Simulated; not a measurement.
# CrCuO2: which order of the moments lies lowest

Aim: on the cell as deposited in COD of CrCuO2, held fixed, start PBE+U from several patterns of moments and compare where they end.

Method: DFT, PBE+U, plane waves, PAW.

## Step 1: Starting point

It takes space group P6_3/mmc (No. 194, hexagonal). The conventional cell has a = 2.974 Å, b = 2.974 Å, c = 11.400 Å, α = 90.00°, β = 90.00°, γ = 120.00°. Cr (site symmetry -3m) has 6 O at 1.99 Å as nearest neighbours. Cu (site symmetry -6m2) has 2 O at 1.85 Å as nearest neighbours. Around O (site symmetry 3m) lie 1 Cu at 1.85 Å and 3 Cr at 1.99 Å.

Coordinates:

```
Cr Cu O
1.0
     2.97400    0.00000    0.00000
    -1.48700    2.57556    0.00000
     0.00000    0.00000   11.40000
Cr Cu O
2 2 4
Direct
  0.00000 0.00000 0.00000
  0.00000 0.00000 0.50000
  0.33333 0.66667 0.25000
  0.66667 0.33333 0.75000
  0.33333 0.66667 0.08810
  0.66667 0.33333 0.58810
  0.33333 0.66667 0.41190
  0.66667 0.33333 0.91190
```

## Step 2: Start: parallel

input.yaml reads:

```yaml
crystal:
  lattice:
    - [2.974, 0.0, 0.0]
    - [-1.487, 2.57555955, 0.0]
    - [0.0, 0.0, 11.4]
  atoms:
    - { symbol: Cr, position: [0.0, 0.0, 0.0], spin: 3.0 }
    - { symbol: Cr, position: [0.0, 0.0, 0.5], spin: 3.0 }
    - { symbol: Cu, position: [0.33333333, 0.66666667, 0.25] }
    - { symbol: Cu, position: [0.66666667, 0.33333333, 0.75] }
    - { symbol: O, position: [0.33333333, 0.66666667, 0.0881] }
    - { symbol: O, position: [0.66666667, 0.33333333, 0.5881] }
    - { symbol: O, position: [0.33333333, 0.66666667, 0.4119] }
    - { symbol: O, position: [0.66666667, 0.33333333, 0.9119] }
  symmetry: { tolerance: 0.0003 }
hamiltonian:
  xc: pbe
  pseudopotentials: { kind: paw, paw: { folder: soft_1 } }
  hubbard: { sites: [{ species: Cr, l: d, u_eff: 3.5 }] }
basis:
  ecutwfc: 420
magnetization:
  spin_polarized: true
scf:
  occupations: { method: fermi_dirac, width: 0.05 }
kpoints:
  mp_grid: { grid: [11, 11, 3], shift: [0, 0, 0] }
output:
  forces: true
  stress: true
  eigenvalues: true
```

Launch:

```sh
dft run input.yaml --threads 2 --pin off --max-ram 5120MiB --backend cpu --events-out ev --progress --plain --runs-dir out
```

## Step 3: Start: signs +−

Edit input.yaml of step 2 so:

```diff
@@ -7,3 +7,3 @@
     - { symbol: Cr, position: [0.0, 0.0, 0.0], spin: 3.0 }
-    - { symbol: Cr, position: [0.0, 0.0, 0.5], spin: 3.0 }
+    - { symbol: Cr, position: [0.0, 0.0, 0.5], spin: -3.0 }
     - { symbol: Cu, position: [0.33333333, 0.66666667, 0.25] }
@@ -31 +31,5 @@
   eigenvalues: true
+  write_density: true
+  write_potential: true
+  elf: true
+  volumetric_format: npy
```

## Step 4: Start: no spin

Edit input.yaml of step 3 so:

```diff
@@ -6,4 +6,4 @@
   atoms:
-    - { symbol: Cr, position: [0.0, 0.0, 0.0], spin: 3.0 }
-    - { symbol: Cr, position: [0.0, 0.0, 0.5], spin: -3.0 }
+    - { symbol: Cr, position: [0.0, 0.0, 0.0] }
+    - { symbol: Cr, position: [0.0, 0.0, 0.5] }
     - { symbol: Cu, position: [0.33333333, 0.66666667, 0.25] }
@@ -22,3 +22,3 @@
 magnetization:
-  spin_polarized: true
+  spin_polarized: false
 scf:
@@ -31,5 +31 @@
   eigenvalues: true
-  write_density: true
-  write_potential: true
-  elf: true
-  volumetric_format: npy
```

**Question.** What will these runs give? Wanted: for each run, pattern at the start; moments at the end; net moment; above the lowest; pressure.

**Answer**, as computed:

Signs and moments follow the atoms Cr1, Cr2; moments are those inside the atoms' spheres.

| pattern at the start | moments at the end (μB) | net moment (μB/cell) | above the lowest (meV/atom) | gap on the mesh (eV) | pressure (GPa) |
| --- | --- | --- | --- | --- | --- |
| parallel | +2.48, +2.48 | 6.00 | 0.1 | 1.65 | 6.9 |
| signs +− | +2.48, -2.48 | 0.00 | 0.0 | 1.93 | 6.9 |
| no spin | none | 0.00 | 763.1 | 0.00 | 1.8 |

What this shows: The lowest end, reached from «signs +−», has moments +2.48, -2.48 μB; the next state with moments, from «parallel», lies 0.1 meV/atom higher, too little to settle the order. Letting moments form gains 763 meV/atom against the run without spin. A gap opens in «parallel», «signs +−» alone. The lowest state stands under 6.9 GPa at this fixed cell, so relaxing could change the energy differences. Only collinear patterns that fit this cell were tried.

Timing: 3 timed runs behind this (inputs of 8 atoms) needed 10 to 30 s of wall time each, on 2 threads of Intel Xeon 6975P-C (Granite Rapids). The hosts were shared, and the program was a development build.
